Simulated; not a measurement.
**GaS: lattice vibrations and screening**

Aim: for GaS, relax the cell, relax to small forces and stress and compute the phonons at Γ and, if it has a gap, its response to an electric field.

Program: an electronic-structure code. Level of theory: DFT PBE+D3(BJ), scalar-relativistic, plane waves, PAW. These are calculated values, not measurements.

**What was measured.**

A printed reference work, other reports, for a bulk crystal of GaS at 300 K: Raman line 22.7 cm⁻¹.

The results are compared with them further down.

**1. The system as given**

The structure is hexagonal, space group P6_3/mmc (No. 194). The conventional cell has a = 3.585 Å, b = 3.585 Å, c = 15.500 Å, α = 90.00°, β = 90.00°, γ = 120.00°. Ga (site symmetry 3m) has 3 S at 2.34 Å and 1 Ga at 2.48 Å as nearest neighbours. S (site symmetry 3m) has 3 Ga at 2.34 Å as nearest neighbours.

Coordinates:

```
Ga S
1.0
     3.58500    0.00000    0.00000
    -1.79250    3.10470    0.00000
     0.00000    0.00000   15.50000
Ga S
4 4
Direct
  0.33333 0.66667 0.17000
  0.66667 0.33333 0.67000
  0.33333 0.66667 0.33000
  0.66667 0.33333 0.83000
  0.33333 0.66667 0.60000
  0.66667 0.33333 0.10000
  0.33333 0.66667 0.90000
  0.66667 0.33333 0.40000
```

The structure comes from the Crystallography Open Database.

**2. Probe: one point at the start**

input.yaml reads:

```yaml
crystal:
  lattice:
    - [3.585, 0.0, 0.0]
    - [-1.7925, 3.1047010726, 0.0]
    - [0.0, 0.0, 15.5]
  atoms:
    - { symbol: Ga, position: [0.3333333333, 0.6666666667, 0.17] }
    - { symbol: Ga, position: [0.6666666667, 0.3333333333, 0.67] }
    - { symbol: Ga, position: [0.3333333333, 0.6666666667, 0.33] }
    - { symbol: Ga, position: [0.6666666667, 0.3333333333, 0.83] }
    - { symbol: S, position: [0.3333333333, 0.6666666667, 0.6] }
    - { symbol: S, position: [0.6666666667, 0.3333333333, 0.1] }
    - { symbol: S, position: [0.3333333333, 0.6666666667, 0.9] }
    - { symbol: S, position: [0.6666666667, 0.3333333333, 0.4] }
basis:
  ecutwfc: 420
kpoints:
  mp_grid: { grid: [6, 6, 2] }
hamiltonian:
  xc: pbe
  dispersion: d3bj
scf:
  occupations: { method: gaussian, width: 0.1 }
output:
  forces: true
  stress: true
  eigenvalues: true
```

Run with:

```bash
$ dft run input.yaml --threads 1 --pin off --max-ram 2560MiB --backend cpu --events-out ev --progress --plain --runs-dir out
```

Output, shortened:

```text
Warning: RAYON_NUM_THREADS=1 ignored (pool sized by the plan → 1); use --threads N
[...]
Pseudopotentials: kind: paw
Pseudopotential: Ga, paw, valence charge 13, recommended cutoff 420 eV (normal), Ga.paw
Pseudopotential: S, paw, valence charge 6, recommended cutoff 420 eV (normal), S.paw
Functional definition: PBE
[...]
Crystal: 8 atoms, lattice volume = 172.520 Å³
Basis set: ecut = 420 eV, 3333 PW (Γ), exchange–correlation on 48×48×216 points (8 copies of the dense FFT grid, shifted against one another)
Bands: 46, of which v1, the nominal top of the filled ones, is band 38 counted from 1 (37 counted from 0)
Symmetry: 24 space group operations
Space group: P63/mmc (ITA 194), of the structure as read, at distance tolerance 5.6e-5 Å
k-points: 14 of 72
[...]
SCF iter   1: F=—  HF=-18747.636762 eV  |F-HF|=—  |Δ(HF+E_count)|=         —  Δρ=1.18e-3  dr2=2.03e-3  ethr=1.77e-3  ⟨swp⟩=6.3  Hψ=2477  notcnv=0
[...]
SCF iter   7: F=-18747.637286 eV  HF=-18747.637286 eV  |F-HF|=6.55e-10  |Δ(HF+E_count)|=   1.90e-7  Δρ=1.86e-6  dr2=1.37e-8  ethr=1.32e-10  ⟨swp⟩=8.0  Hψ=2486  notcnv=0
[...]
SCF converged after 7 iterations
Free energy (F): -18747.637286 eV
[...]
E sigma→0 (E₀):  -18747.637286 eV
Fermi energy:    7.136632 eV
[...]
--- Forces (eV/Å), atoms counted from 1 ---
  atom   1  Ga     0.00000000    -0.00000000     0.24703800
  atom   2  Ga     0.00000000     0.00000000     0.24703800
  atom   3  Ga    -0.00000000    -0.00000000    -0.24703800
  atom   4  Ga     0.00000000     0.00000000    -0.24703800
  atom   5  S     -0.00000000    -0.00000000    -0.04055403
  atom   6  S      0.00000000     0.00000000    -0.04055403
  atom   7  S     -0.00000000    -0.00000000     0.04055403
  atom   8  S      0.00000000     0.00000000     0.04055403
[...]
--- Stress (GPa, compression-positive) ---
        0.430986       0.000000       0.000000
        0.000000       0.430986       0.000000
        0.000000       0.000000      -0.787971
  P = ⅓ Tr σ = 0.0247 GPa (0.247 kbar)
--- Band table (eV; the first three rows and the last of 14) ---
[...]
```

Wall time 14 s (1 thread of Intel Xeon at 2.50GHz (Skylake/Cascade Lake), shared host); peak memory 0.45 GiB.

The probe gives pressure 0.0 GPa, largest force 0.25 eV/Å, gap on this mesh 1.58 eV. The gap decides the next run's mesh: 6×6×1 points and a smearing of 0.02 eV.

**3. Full relaxation**

input.yaml, as its differences from that of step 2:

```diff
@@ -17,3 +17,3 @@
 kpoints:
-  mp_grid: { grid: [6, 6, 2] }
+  mp_grid: { grid: [6, 6, 1] }
 hamiltonian:
@@ -22,3 +22,3 @@
 scf:
-  occupations: { method: gaussian, width: 0.1 }
+  occupations: { method: gaussian, width: 0.02 }
 output:
@@ -27 +27,6 @@
   eigenvalues: true
+relax:
+  adjacent_minimum: "off"
+  f_tol: 0.005
+  max_steps: 80
+  cell: { stress_tol: 0.05 }
```

Run with:

```bash
$ dft run input.yaml --threads 1 --pin off --max-ram 2560MiB --backend cpu --events-out ev --progress --plain --runs-dir out
```

Output, shortened:

```text
Warning: RAYON_NUM_THREADS=1 ignored (pool sized by the plan → 1); use --threads N
[...]
Pseudopotentials: kind: paw
Pseudopotential: Ga, paw, valence charge 13, recommended cutoff 420 eV (normal), Ga.paw
Pseudopotential: S, paw, valence charge 6, recommended cutoff 420 eV (normal), S.paw
Functional definition: PBE
[...]
Crystal: 8 atoms, lattice volume = 172.520 Å³
Basis set: ecut = 420 eV, 3333 PW (Γ), exchange–correlation on 48×48×216 points (8 copies of the dense FFT grid, shifted against one another)
Bands: 46, of which v1, the nominal top of the filled ones, is band 38 counted from 1 (37 counted from 0)
Symmetry: 24 space group operations
Space group: P63/mmc (ITA 194), of the structure as read, at distance tolerance 5.6e-5 Å
k-points: 7 of 36
[...]
SCF iter   1: F=—  HF=-18747.622462 eV  |F-HF|=—  |Δ(HF+E_count)|=         —  Δρ=1.17e-3  dr2=1.84e-3  ethr=1.77e-3  ⟨swp⟩=7.0  Hψ=1258  notcnv=0
[...]
  F+E_penalty+E_count = -18747.63173257 eV   max|allowed force component| = 1.930e-3 eV/Å   (the final SCF, on the basis selected at the relaxed cell)
  cell:  # Å, volume = 173.1702 Å³
    - [3.5907708055924554, 0.0, 0.0]
    - [-1.7953854027962277, 3.1096987368105804, 0.0]
    - [0.0, 0.0, 15.508406520282312]
  atoms:
    - { symbol: Ga, position: [0.3333333333333333, 0.6666666666666666, 0.1711088221916276] }
    - { symbol: Ga, position: [0.6666666666666666, 0.3333333333333333, 0.6711088221916276] }
    - { symbol: Ga, position: [0.3333333333333333, 0.6666666666666666, 0.32889117780837246] }
    - { symbol: Ga, position: [0.6666666666666666, 0.3333333333333333, 0.8288911778083724] }
    - { symbol: S, position: [0.3333333333333333, 0.6666666666666666, 0.6009925781163727] }
    - { symbol: S, position: [0.6666666666666666, 0.3333333333333333, 0.10099257811637274] }
    - { symbol: S, position: [0.3333333333333333, 0.6666666666666666, 0.8990074218836274] }
    - { symbol: S, position: [0.6666666666666666, 0.3333333333333333, 0.3990074218836273] }
```

Run time: 32 s. Hardware: 1 thread of Intel Xeon at 2.50GHz (Skylake/Cascade Lake), shared host; peak memory 0.45 GiB.

Relaxation path:

| step | energy from step 1 (eV/cell) | largest force component (eV/Å) | pressure (GPa) | volume (Å³) |
| --- | --- | --- | --- | --- |
| 1 | 0.0000 | 0.2546 | 0.03 | 172.52 |
| 2 | -0.0069 | 0.0550 | 0.07 | 174.26 |
| 3 | -0.0084 | 0.0019 | 0.02 | 173.17 |
| 4 | -0.0085 | 0.0019 | 0.02 | 173.17 |

Step 1 is the start. Step 4 repeats the geometry before it on a plane-wave basis chosen anew for that cell, so its energy need not be comparable with the rows above.

|  | before | after | change |
| --- | --- | --- | --- |
| a (Å) | 3.585 | 3.591 | +0.2 % |
| b (Å) | 3.585 | 3.591 | +0.2 % |
| c (Å) | 15.500 | 15.508 | +0.1 % |
| volume (Å³/atom) | 21.57 | 21.65 | +0.4 % |
| shortest distance (Å) | 2.337 | 2.341 | +0.2 % |
| space group (0.01 Å) | P6_3/mmc | P6_3/mmc | same |

The run keeps the 24 symmetry operations of the start, so it could not have lowered the symmetry.

**4. A stricter relaxation**

The response runs start from a cell at rest, found with their own mesh and filling of the bands.

input.yaml reads:

```yaml
crystal:
  lattice:
    - [3.5907708056, 0.0, 0.0]
    - [-1.7953854028, 3.1096987368, 0.0]
    - [0.0, 0.0, 15.5084065203]
  atoms:
    - { symbol: Ga, position: [0.3333333333, 0.6666666667, 0.1711088222] }
    - { symbol: Ga, position: [0.6666666667, 0.3333333333, 0.6711088222] }
    - { symbol: Ga, position: [0.3333333333, 0.6666666667, 0.3288911778] }
    - { symbol: Ga, position: [0.6666666667, 0.3333333333, 0.8288911778] }
    - { symbol: S, position: [0.3333333333, 0.6666666667, 0.6009925781] }
    - { symbol: S, position: [0.6666666667, 0.3333333333, 0.1009925781] }
    - { symbol: S, position: [0.3333333333, 0.6666666667, 0.8990074219] }
    - { symbol: S, position: [0.6666666667, 0.3333333333, 0.3990074219] }
basis:
  ecutwfc: 420
kpoints:
  mp_grid: { grid: [6, 6, 1] }
hamiltonian:
  xc: pbe
  dispersion: d3bj
scf:
  occupations: { method: fixed }
output:
  forces: true
  stress: true
  eigenvalues: true
relax:
  adjacent_minimum: "off"
  f_tol: 0.001
  max_steps: 60
  cell: { stress_tol: 0.01 }
```

Run with:

```bash
$ dft run input.yaml --threads 1 --pin off --max-ram 2560MiB --backend cpu --events-out ev --progress --plain --runs-dir out
```

Output, shortened:

```text
Warning: RAYON_NUM_THREADS=1 ignored (pool sized by the plan → 1); use --threads N
[...]
Pseudopotentials: kind: paw
Pseudopotential: Ga, paw, valence charge 13, recommended cutoff 420 eV (normal), Ga.paw
Pseudopotential: S, paw, valence charge 6, recommended cutoff 420 eV (normal), S.paw
Functional definition: PBE
[...]
Crystal: 8 atoms, lattice volume = 173.170 Å³
Basis set: ecut = 420 eV, 3351 PW (Γ), exchange–correlation on 50×50×216 points (8 copies of the dense FFT grid, shifted against one another)
Bands: 46, of which v1, the nominal top of the filled ones, is band 38 counted from 1 (37 counted from 0)
Symmetry: 24 space group operations
Space group: P63/mmc (ITA 194), of the structure as read, at distance tolerance 5.6e-5 Å
k-points: 7 of 36
[...]
SCF iter   1: F=—  HF=-18747.630870 eV  |F-HF|=—  |Δ(HF+E_count)|=         —  Δρ=1.20e-3  dr2=1.81e-3  ethr=1.77e-3  ⟨swp⟩=4.4  Hψ=1051  notcnv=0  defer=37
[...]
  F+E_penalty+E_count = -18747.63174101 eV   max|allowed force component| = 2.075e-4 eV/Å   (the final SCF, on the basis selected at the relaxed cell)
  cell:  # Å, volume = 173.2190 Å³
    - [3.5913109141911903, 0.0, 0.0]
    - [-1.7956554570955952, 3.1101664845778876, 0.0]
    - [0.0, 0.0, 15.50811242045724]
  atoms:
    - { symbol: Ga, position: [0.33333333333333337, 0.6666666666666667, 0.17109903545367233] }
    - { symbol: Ga, position: [0.6666666666666665, 0.33333333333333337, 0.6710990354536723] }
    - { symbol: Ga, position: [0.33333333333333337, 0.6666666666666667, 0.32890096454632767] }
    - { symbol: Ga, position: [0.6666666666666665, 0.33333333333333337, 0.8289009645463277] }
    - { symbol: S, position: [0.33333333333333337, 0.6666666666666667, 0.6009837830376926] }
    - { symbol: S, position: [0.6666666666666665, 0.33333333333333337, 0.1009837830376926] }
    - { symbol: S, position: [0.33333333333333337, 0.6666666666666667, 0.8990162169623074] }
    - { symbol: S, position: [0.6666666666666665, 0.33333333333333337, 0.3990162169623073] }
```

Run time: 31 s. Hardware: 1 thread of Intel Xeon at 2.50GHz (Skylake/Cascade Lake), shared host; peak memory 0.44 GiB.

Step by step:

| step | energy from step 1 (eV/cell) | largest force component (eV/Å) | pressure (GPa) | volume (Å³) |
| --- | --- | --- | --- | --- |
| 1 | 0.0000 | 0.0019 | 0.02 | 173.17 |
| 2 | 0.0000 | 0.0015 | 0.01 | 173.22 |
| 3 | 0.0000 | 0.0002 | 0.00 | 173.22 |
| 4 | 0.0000 | 0.0002 | 0.00 | 173.22 |

Step 1 is the start. Step 4 repeats the geometry before it on a plane-wave basis chosen anew for that cell, so its energy need not be comparable with the rows above.

|  | before | after | change |
| --- | --- | --- | --- |
| a (Å) | 3.591 | 3.591 | 0.0 % |
| b (Å) | 3.591 | 3.591 | 0.0 % |
| c (Å) | 15.508 | 15.508 | 0.0 % |
| volume (Å³/atom) | 21.65 | 21.65 | 0.0 % |
| shortest distance (Å) | 2.341 | 2.341 | 0.0 % |
| space group (0.01 Å) | P6_3/mmc | P6_3/mmc | same |

The run keeps the 24 symmetry operations of the start, so it could not have lowered the symmetry.

[end of part 1 of 2]
